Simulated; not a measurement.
**Run on GdAl (Pm-3m) — spin–orbit coupling in one pass over the collinear state, moments along [001]**

Method: DFT, PBE, all-electron LAPW, Dirac equation with spin-orbit coupling.

Command: `dft run input.yaml --threads 3 --pin off --max-ram 6144MiB --backend cpu --events-out ev --progress --plain --runs-dir out`

The folder start holds the state saved by an earlier run of the same cell (collinear, scalar-relativistic); this run solves the spinor bands once in its potential and doesn't iterate.

```yaml
crystal:
  lattice:
    - [3.62796413, 0.0, 0.0]
    - [0.0, 3.62796413, 0.0]
    - [0.0, 0.0, 3.62796413]
  atoms:
    - { symbol: Gd, position: [0.0, 0.0, 0.0], spin: 7.0, spin_axis: [0.0, 0.0, 1.0] }
    - { symbol: Al, position: [0.5, 0.5, 0.5] }
magnetization:
  noncollinear: true
  spin_orbit: true
kpoints:
  mp_grid: { grid: [7, 7, 7] }
scf:
  occupations: { method: fermi_dirac, width: 0.05 }
hamiltonian:
  xc: pbe
  pseudopotentials: { kind: all_electron, lapw: { basis_error: 0.00025 } }
output:
  eigenvalues: false
  hubbard: { sites: [{ species: Gd, l: f }] }
checkpoint:
  read: start
  post_process_only: true
```

The program prints:

```
Warning: checkpoint.read: the saved density was converged on another basis (basis.ecutwfc, accuracy; on LAPW also hamiltonian.pseudopotentials.lapw), so this pass's levels can differ from an SCF's
Warning: checkpoint.read: spin treatment differs: saved collinear, current noncollinear; the saved charge density seeds this run and the saved magnetisation is carried along the axis that this deck's starting moments share; the saved density holds an absolute magnetisation of 7.5e0 μB; saved orbitals and DFT+U occupations are not carried
Warning: checkpoint.read: magnetization.spin_orbit differs: this deck has the coupling, and the saved state was converged under scalar relativity for Gd, Al (and on the j-weighted average for any other species). The pass solves this deck's Hamiltonian once at the saved density, which is not self-consistent under the coupling. Its levels lack that density's response to the spin–orbit term and to th …
settings of this run that can trade accuracy for cost: output.eigenvalues: false. Do not mix this run's numbers with those of runs without the same settings; the input reference describes each key
Gd: projections on atomic orbitals take those of the free atom 1s2 2s2 2p6 3s2 3p6 3d10 4s2 4p6 4d10 4f7 5s2 5p6 5d1 6s2, of charge +0.00 (hamiltonian.pseudopotentials.projection_atoms)
Al: projections on atomic orbitals take those of the free atom 1s2 2s2 2p6 3s2 3p1, of charge +0.00 (hamiltonian.pseudopotentials.projection_atoms)
LAPW: plane waves up to 6.987 Å⁻¹, error target 2.5e-4 eV per atom; Dirac's equation on spinors; Al in spheres of 1.367 Å, 11 of its electrons in bands; Gd in spheres of 1.775 Å, 28 of its electrons in bands (how accurate: hamiltonian.pseudopotentials.lapw.basis_error, Limitations)
band count auto-derived: 58 (N_el = 45.0; filled up to band 45; 54 by the electrons, moments and atoms)
Engine: dft
Pseudopotentials: kind: all_electron
Pseudopotential: Gd, LAPW, valence charge 34, lapw/all_electron/dirac/gaussian/Gd, Dirac's equation, gaussian nucleus
Pseudopotential: Al, LAPW, valence charge 11, lapw/all_electron/dirac/gaussian/Al, Dirac's equation, gaussian nucleus
Functional definition: PBE
  parameter kappa = 0.804
  parameter beta = 0.06672455060314922
  exchange = pbe_x(kappa = kappa, mu = beta*pi^2/3)
  correlation = pbe_c(beta = beta)
Crystal: 2 atoms, lattice volume = 47.752 Å³
Basis set: ecut = 186.00377340048664 eV, 257 PW (Γ), exchange–correlation at level 2
Bands: 58, of which v1, the nominal top of the filled ones, is band 45 counted from 1 (44 counted from 0)
Symmetry: 8 space group operations + 8 with time reversal
[...]
Initial wavefunctions: plane waves of lowest kinetic energy (no species holds an atomic orbital)
Functional: x = pbe(κ = 0.804, μ = 0.2195149727645171), c = pbe(β = 0.06672455060314922)
NSCF: frozen V_eff on 40 k-points
the basis was enlarged: its passes take 18.4 MiB over the memory plan, 3 of 3 planned eigensolver slots
SCF 1: post-processed at a frozen density that is not taken as self-consistent under this run
WARN: this state was not checked for a lower one beside it: the run's test of it (scf.lower_state_search) could not run behind this SCF: none is made under non-collinear spin (noncollinear)
post-processed at a frozen density that is not taken as self-consistent under this run (a non-self-consistent diagonalisation pass)
Frozen density: not held to its close: it was read across a difference from the run that saved it, as the warnings at the start of the run say
Magnetization: |M| = 7.0509 μB,  M = (+0.0000, +0.0000, +7.0509) μB
Absolute magnetization: 7.1410 μB (∫|m|)
  site 0: m = (+0.0000, +0.0000, +7.0592) μB, |m| = 7.0592 μB  (R = 1.77 Å)
  site 1: m = (+0.0000, +0.0000, -0.0356) μB, |m| = 0.0356 μB  (R = 1.37 Å)
Free energy (F): not given: this pass's two estimates of its total disagree by 1.327e-1 eV and its dr2_mag is 2.851e-4 eV, 1.330e-1 eV together, over the energy gate of 1.000e-4 eV (scf.convergence.dr2_threshold). Run an SCF of this deck for it, without checkpoint.post_process_only or, of a chain, under workflow.steps: [scf]
Harris-Foulkes:  -313546.752475 eV
Entropy (-TS):   -0.012046 eV (-6.023 meV/atom)
Fermi energy:    13.144848 eV
--- Occupation matrices: 1 shell (Löwdin-built; ε = 2.00e-2, provisional) ---
  Gd0 f_4F: site group Oh (m-3m)
  Gd0 f_4F spinor Tr n = 7.1226  λ = 0.004 0.005 0.006 0.016 0.031 0.036 0.037 0.996 0.998 0.998 0.998 0.999 0.999 0.999  [7× xz2 0.14 (T2u 0.43) G3/2u(0.56) | 7× x(x2-3y2) 0.14 (T1u 0.43) G3/2u(0.58)]
  Tr n, λ and their labels are of the run-group-symmetrised matrices; stabiliser: 16 of 96 elements of G0×{1,Θ} (closed), max defect 3.6e-15 at τ = 4.2e-3
settings of this run that can trade accuracy for cost: output.eigenvalues: false. Do not mix this run's numbers with those of runs without the same settings; the input reference describes each key
```

Site moments (μB): Gd1 (0.00, 0.00, 7.06); Al2 (0.00, 0.00, -0.04). Cell moment 7.05 μB.

Without U a semilocal functional puts the f levels too near the Fermi level, which can change moments and the order of magnetic states; site and cell moments are spin moments. In at least one run the program's final test of stability wasn't made or came to no verdict. With open f shells a run can end in a state that isn't the lowest. None of this fixes the real material's magnetic order: only patterns that fit the cell were computed, at zero temperature, with a functional that can overstate moments.

It took 15 s on 3 threads of Arm Neoverse V1, with other jobs on the host, peak memory 0.66 GiB.
